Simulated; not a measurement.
**Field gradients at the nuclei in FeBO3**

The cell is a COD entry, ions relaxed with PBE at fixed cell.

```
Fe B O
1.0
     2.31300    1.33541    4.83100
    -2.31300    1.33541    4.83100
     0.00000   -2.67082    4.83100
Fe B O
2 2 6
Cartesian
  0.0000 0.0000 0.0000
  0.0000 0.0000 7.2465
  0.0000 0.0000 3.6233
  0.0000 0.0000 10.8698
  -0.9346 1.3354 8.4543
  -0.6892 -1.4771 8.4543
  1.6238 0.1417 8.4543
  0.9346 -1.3354 6.0388
  0.6892 1.4771 6.0388
  -1.6238 -0.1417 6.0388
```

Atoms are numbered from 1 in the order listed; like atoms form one site, named after its first atom.

Method: Kohn–Sham DFT, PBE+U (U = 4.0 eV on Fe d), plane waves and PAW, scalar-relativistic, collinear spin, 420 eV cutoff, Γ-centred 12×12×12 k-points, Fermi–Dirac smearing 0.05 eV. Start moments as typed (μB): 5 -5 0 0 0 0 0 0 0 0 by atom. The program fits them to the shells of the files, so those used differ somewhat.

C_Q = eQV_zz/h, which is 24.18 MHz for Q = 1 b and V_zz = 10²¹ V/m²; η = (V_xx − V_yy)/V_zz.

¹⁰B: I = 3, Q = 84.59 mb; ¹⁷O: I = 5/2, Q = -25.58 mb. Q values from Pyykkö, Mol. Phys. 116, 1328 (2018).

| site | atoms (order as listed) | first shell | V_xx, V_yy, V_zz (10²¹ V/m²) | η | C_Q (MHz) |
| --- | --- | --- | --- | --- | --- |
| Fe | 1, 2 | 6 O at 2.03 Å | 1.09, 1.09, -2.18 | 0.00 | – |
| B | 3, 4 | 3 O at 1.38 Å | -1.33, -1.33, 2.66 | 0.00 | 5.43 |
| O | 5, 6, 7, 8, 9, 10 | 1 B at 1.38 Å, 2 Fe at 2.03 Å; also 2 Fe at 3.24 Å | 2.69, 4.60, -7.29 | 0.26 | 4.51 |

An axis of threefold or higher order runs through Fe and B, so V_zz lies along it and η is zero.

Fe has no stable isotope with a ground-state quadrupole moment in the table, so no C_Q is given.

At this cell the PBE+U pressure is 8 GPa, so with PBE+U the cell would grow if it were relaxed. With these PAW files V_zz is typically within 2 to 3 % of all-electron values, but misses above 10 % occur on Fe. The magnetic order is the one that the run reached from its start moments, not necessarily the measured one.

The run behind this (10 atoms in its input) needed 2 min (wall time) on 4 threads of Intel Xeon Platinum 8488C (Sapphire Rapids), with a peak memory of 2.5 GiB. Command: `dft run input.yaml --threads 4 --pin off --max-ram 8192MiB --backend cpu --events-out ev --progress --plain --runs-dir out`. The host was shared, so the time is rough. The program was a development build.
